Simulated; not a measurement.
Take a crystal in which Hg has been replaced by Mg on all its sites, with the cell rescaled by a rough guess (in some cases also distorted within its space group) and nothing relaxed:

```yaml
crystal:
  lattice:
    - [3.05751, 0.00000, 0.00000]
    - [0.00000, 3.05751, 0.00000]
    - [0.00000, 0.00000, 3.72558]
  atoms:
    - { symbol: Mg, position: [0.00000, 0.00000, 0.00000] }
    - { symbol: Pd, position: [0.50000, 0.50000, 0.50000] }
```

The calculation used DFT PBE, scalar-relativistic, plane waves, PAW.

Plane waves to 420 eV, a k mesh through Γ of 14×14×12 on the computed 2-atom cell and Gaussian smearing (0.10 eV); no spin polarisation.

(1) What pressure does the cell carry?

(2) Is it a metal on this mesh?

(3) What is its energy against the elements in their standard states?

Results:

(1) The pressure is -5.8 GPa (positive in compression), so the cell would contract.

(2) Yes, a band crosses the Fermi level.

(3) -0.689 eV/atom at this unrelaxed geometry, with the elements in the same functional.

Run times: 3 timed runs behind this needed 4.8 to 14 s of wall time each, on one thread (processor not recorded). Among them: PBE single point, 14 s. Launch command of the longest: `dft run input.yaml --threads 1 --pin off --max-ram 1331MiB --backend cpu --events-out ev --progress --plain --runs-dir out`. The program was a development build.
